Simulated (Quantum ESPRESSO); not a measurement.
# LaSb (Fm-3m) in Quantum ESPRESSO: further runs, part 3 of 5

Quantum ESPRESSO 7.5. Earlier steps stand in the parts before.

### Step 5. Phonons, vdW-DF-cx

Contents of pw.in:

```
&CONTROL
  calculation = 'scf'
  prefix = 'pwscf'
  outdir = './tmp'
  pseudo_dir = './pseudo'
  tprnfor = .true.
  tstress = .true.
  disk_io = 'low'
/
&SYSTEM
  ibrav = 0
  nat = 2
  ntyp = 2
  ecutwfc = 45
  ecutrho = 360
  nbnd = 20
  input_dft = 'vdw-df-cx'
  occupations = 'smearing'
  smearing = 'mv'
  degauss = 0.01469973
/
&ELECTRONS
  conv_thr = 4d-10
  electron_maxstep = 120
  mixing_beta = 0.5
/
ATOMIC_SPECIES
La   138.9055 la_pbe_v1.uspp.F.UPF
Sb   121.7600 sb_pbe_v1.4.uspp.F.UPF
CELL_PARAMETERS angstrom
   0.0000000000    3.2450000000    3.2450000000
   3.2450000000    0.0000000000    3.2450000000
   3.2450000000    3.2450000000    0.0000000000
ATOMIC_POSITIONS crystal
La     0.0000000000    0.0000000000    0.0000000000
Sb     0.5000000000    0.5000000000    0.5000000000
K_POINTS automatic
7 7 7 0 0 0
```

Contents of relax.in:

```
&CONTROL
  calculation = 'vc-relax'
  prefix = 'pwscf'
  outdir = './tmp'
  pseudo_dir = './pseudo'
  tprnfor = .true.
  tstress = .true.
  disk_io = 'low'
  nstep = 40
  forc_conv_thr = 0.0001
  etot_conv_thr = 1d-06
/
&SYSTEM
  ibrav = 0
  nat = 2
  ntyp = 2
  ecutwfc = 45
  ecutrho = 360
  nbnd = 20
  input_dft = 'vdw-df-cx'
  occupations = 'smearing'
  smearing = 'mv'
  degauss = 0.01469973
/
&ELECTRONS
  conv_thr = 4d-10
  electron_maxstep = 120
  mixing_beta = 0.5
/
&IONS
  ion_dynamics = 'bfgs'
/
&CELL
  cell_dynamics = 'bfgs'
  press = 0
  press_conv_thr = 0.2
/
ATOMIC_SPECIES
La   138.9055 la_pbe_v1.uspp.F.UPF
Sb   121.7600 sb_pbe_v1.4.uspp.F.UPF
CELL_PARAMETERS angstrom
   0.0000000000    3.2450000000    3.2450000000
   3.2450000000    0.0000000000    3.2450000000
   3.2450000000    3.2450000000    0.0000000000
ATOMIC_POSITIONS crystal
La     0.0000000000    0.0000000000    0.0000000000
Sb     0.5000000000    0.5000000000    0.5000000000
K_POINTS automatic
7 7 7 0 0 0
```

Contents of scf2.in:

```
&CONTROL
  calculation = 'scf'
  prefix = 'pwscf'
  outdir = './tmp'
  pseudo_dir = './pseudo'
  tprnfor = .true.
  tstress = .true.
  disk_io = 'low'
/
&SYSTEM
  ibrav = 0
  nat = 2
  ntyp = 2
  ecutwfc = 45
  ecutrho = 360
  nbnd = 20
  input_dft = 'vdw-df-cx'
  occupations = 'smearing'
  smearing = 'mv'
  degauss = 0.01469973
/
&ELECTRONS
  conv_thr = 1d-13
  electron_maxstep = 120
  mixing_beta = 0.5
  startingpot = 'file'
  startingwfc = 'file'
/
ATOMIC_SPECIES
La   138.9055 la_pbe_v1.uspp.F.UPF
Sb   121.7600 sb_pbe_v1.4.uspp.F.UPF
CELL_PARAMETERS angstrom
   0.0000000000    3.2305569857    3.2305569857
   3.2305569857    0.0000000000    3.2305569857
   3.2305569857    3.2305569857    0.0000000000
ATOMIC_POSITIONS crystal
La     0.0000000000    0.0000000000    0.0000000000
Sb     0.5000000000    0.5000000000    0.5000000000
K_POINTS automatic
7 7 7 0 0 0
```

Contents of ph.in:

```
phonons of LaSb
&INPUTPH
  prefix = 'pwscf'
  outdir = './tmp'
  tr2_ph = 1d-18
  fildyn = 'dyn'
  niter_ph = 90
  alpha_mix(1) = 0.4
/
0.0000000000 0.0000000000 0.0000000000
```

Contents of dynmat.in:

```
&INPUT
  fildyn = 'dyn'
  asr = 'crystal'
  filout = 'dynmat.disp'
  fileig = 'dynmat.eig'
/
```

Potentials or basis: GBRV 1.5 PBE.

Started as:

```bash
OMP_NUM_THREADS=1 mpirun -n 4 pw.x -nk 4 -in pw.in > pw.out
OMP_NUM_THREADS=1 mpirun -n 4 pw.x -nk 4 -in relax.in > relax.out
OMP_NUM_THREADS=1 mpirun -n 4 pw.x -nk 4 -in scf2.in > scf2.out
OMP_NUM_THREADS=1 mpirun -n 4 ph.x -nk 4 -in ph.in > ph.out
OMP_NUM_THREADS=1 mpirun -n 1 dynmat.x -in dynmat.in > dynmat.out
```

pw.out:

```text
This program is part of the open-source Quantum ESPRESSO suite
     for quantum simulation of materials; please cite
         "P. Giannozzi et al., J. Phys.:Condens. Matter 21 395502 (2009);
         "P. Giannozzi et al., J. Phys.:Condens. Matter 29 465901 (2017);
         "P. Giannozzi et al., J. Chem. Phys. 152 154105 (2020);
     in publications or presentations arising from this work. More details at

     IMPORTANT: XC functional enforced from input :
     Exchange-correlation= VDW-DF-CX
                           (   1   4  27   0   1   0   0)
     Any further DFT definition will be discarded
     Please, verify this is what you really want

     Message from routine setup:
     using ibrav=0 with symmetry is DISCOURAGED, use correct ibrav instead

     K-points division:     npool     =       4
     Subspace diagonalization in iterative solution of the eigenvalue problem:
     a serial algorithm will be used

     G-vector sticks info
     --------------------
     sticks:   dense  smooth     PW     G-vecs:    dense   smooth      PW
     Sum        1879     931    283                53377    18883    3119

     Using Slab Decomposition

     bravais-lattice index     =            0
     lattice parameter (alat)  =       8.6722  a.u.
     unit-cell volume          =     461.1802 (a.u.)^3
     number of atoms/cell      =            2
     number of atomic types    =            2
     number of electrons       =        26.00
     number of Kohn-Sham states=           20
     kinetic-energy cutoff     =      45.0000  Ry
     charge density cutoff     =     360.0000  Ry
     scf convergence threshold =      4.0E-10
[... 223 lines left out ...]

     negative rho (up, down):  5.578E-02 0.000E+00

     End of self-consistent calculation

          k = 0.0000 0.0000 0.0000 (  2397 PWs)   bands (ev):

   -23.0530 -17.8001 -17.8001 -17.7709 -17.7709 -17.7709  -6.5257  -6.5257
    -6.5257   0.7413  10.0083  10.0083  10.0083  11.0126  11.0126  11.0126
    11.7260  11.7260  12.1051  12.5439

          k = 0.1010 0.1010-0.1010 (  2340 PWs)   bands (ev):
[... 85 lines left out ...]
   -23.0333 -17.7992 -17.7932 -17.7714 -17.7679 -17.7678  -6.7511  -6.6512
    -6.6091   1.4133   8.2104   8.5910   9.1455  10.2048  12.2867  12.3106
    12.3827  12.3977  12.5051  12.5484

          k = 0.4041 0.2020 0.0000 (  2359 PWs)   bands (ev):

   -23.0382 -17.8008 -17.7987 -17.7708 -17.7692 -17.7689  -6.7316  -6.6072
    -6.5488   1.5606   7.3604   8.5533   8.7667  10.9541  12.1667  12.2297
    12.2491  12.4077  12.4741  12.5325

          k =-0.2020-0.4041 0.6061 (  2352 PWs)   bands (ev):
[... 13 lines left out ...]
   -23.0328 -17.8007 -17.7946 -17.7701 -17.7692 -17.7678  -6.7053  -6.7030
    -6.6031   1.6262   7.7720   8.2815   8.4646  11.4048  11.9235  12.3268
    12.3563  12.4142  12.4983  12.5047

     the Fermi energy is     9.6685 ev

!    total energy              =    -287.17465020 Ry
     estimated scf accuracy    <          4.2E-11 Ry
     smearing contrib. (-TS)   =       0.00043000 Ry
     internal energy E=F+TS    =    -287.17508020 Ry

     The total energy is F=E-TS. E is the sum of the following terms:
     one-electron contribution =     -97.54384149 Ry
     hartree contribution      =      61.81698416 Ry
     xc contribution           =     -92.77870632 Ry
     ewald contribution        =    -158.66951655 Ry

     convergence has been achieved in  10 iterations

     negative rho (up, down):  5.578E-02 0.000E+00

     Forces acting on atoms (cartesian axes, Ry/au):

     atom    1 type  1   force =     0.00000000    0.00000000   -0.00000000
     atom    2 type  2   force =     0.00000000   -0.00000000    0.00000000

     Total force =     0.000000     Total SCF correction =     0.000000

     Computing stress (Cartesian axis) and pressure

     negative rho (up, down):  5.578E-02 0.000E+00
          total   stress  (Ry/bohr**3)                   (kbar)     P=       -7.47
  -0.00005075  -0.00000000  -0.00000000           -7.47       -0.00       -0.00
  -0.00000000  -0.00005075  -0.00000000           -0.00       -7.47       -0.00
  -0.00000000  -0.00000000  -0.00005075           -0.00       -0.00       -7.47

=------------------------------------------------------------------------------=
   JOB DONE.
=------------------------------------------------------------------------------=
```

Wall time 5.4 min (4 MPI ranks of Arm Neoverse V2, shared host); peak memory 1.6 GiB.

Results:

- Free energy: -3907.2117 eV
- Relaxed volume: 33.72 Å³/atom
- Relaxed cell: a = 4.569 Å, b = 4.569 Å, c = 4.569 Å, α = 60.00°, β = 60.00°, γ = 60.00°
- Space group after relaxing (to 0.05 Å): Fm-3m (No. 225)
- Pressure after relaxing: 0.0 GPa
- Band gap on the k mesh: none (metal or under the smearing width)
- Highest phonon frequency at Γ: 120 cm⁻¹

Step by step:
| step | energy change (eV) | largest force (eV/Å) | pressure (GPa) | volume (Å³) |
| --- | --- | --- | --- | --- |
| 1 | 0.0000 | 0.0000 | -0.75 | 68.34 |
| 2 | -0.0010 | 0.0000 | -0.54 | 68.08 |
| 3 | -0.0020 | 0.0000 | -0.22 | 67.69 |
| 4 | -0.0021 | 0.0000 | 0.00 | 67.43 |
| 5 | -0.0021 | 0.0000 | 0.00 | 67.43 |

Final structure:
```
La Sb
1.0
     0.00000    3.23056    3.23056
     3.23056    0.00000    3.23056
     3.23056    3.23056    0.00000
La Sb
1 1
Direct
  0.00000 0.00000 0.00000
  0.50000 0.50000 0.50000
```

Levels at points of the mesh, in eV from the Fermi level:
```
           k point  band 11  band 12  band 13  band 14  band 15  band 16
(0.00, 0.00, 0.00)     0.35     0.35     0.35     1.35     1.35     1.35
```

Phonon frequencies in cm⁻¹ (negative: imaginary):
| q point | frequencies |
| --- | --- |
| (0.000, 0.000, 0.000) | 10 10 10 120 120 120 |

Optical modes at Γ, degenerate ones joined:
```
cm⁻¹  components  symmetry  active in
 120           3       T1u         IR
```

Caveat: the potentials were made for another functional, which shifts forces and pressure. The run has no spin-orbit coupling, so splittings on La, Sb are missing.

(Part 3 of 5 ends here.)
